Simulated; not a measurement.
**Is this Ni3Ge structure a true minimum?**

It was relaxed at this level from a Materials Project cell.

All numbers below come from an electronic-structure code, DFT PBE, scalar-relativistic, plane waves, PAW. Plane waves to 420 eV, a k mesh through Γ of 14×14×14 on the computed 4-atom cell and Gaussian smearing (0.10 eV); no spin polarisation.

The cell below (4 atoms, space group Pm-3m (No. 221)) is relaxed within its symmetry.

```
CELL_PARAMETERS angstrom
3.57791 0.00000 0.00000
0.00000 3.57791 0.00000
0.00000 0.00000 3.57791
ATOMIC_POSITIONS crystal
Ni 0.50000 0.00000 0.50000
Ni 0.00000 0.50000 0.50000
Ni 0.50000 0.50000 0.00000
Ge 0.00000 0.00000 0.00000
```

For the test a repeat of it with 8 atoms (edges 3.58, 3.58, 7.16 Å) was strained at random (σ = 1.5 % a component), the atoms were moved at random (σ = 0.10 Å), and all was relaxed again on a coarse 6×6×4 mesh (in the run’s order of axes) with 0.20 eV smearing, with no symmetry imposed.

Trial moments died out on the coarse mesh, so the last step has no spin; another magnetic start might hold.

Task: Does it come back?

Result: It returns, within 1 meV/atom of the unmoved cell on that mesh and with the same symmetry when read at 0.1 Å. No instability shows in this cell; modes of other wave vectors, which need another repeat, aren't tested.

Wall-clock times with 4 to 8 atoms in the input, where recorded: PBE single point (2 runs), 12 to 17 s each; PBE cell relaxation (2 runs), 50 s to 6.3 min each. They ran on one thread of Arm Neoverse V2. This isn't a like-for-like benchmark. The hosts were shared, and the program was a development build.
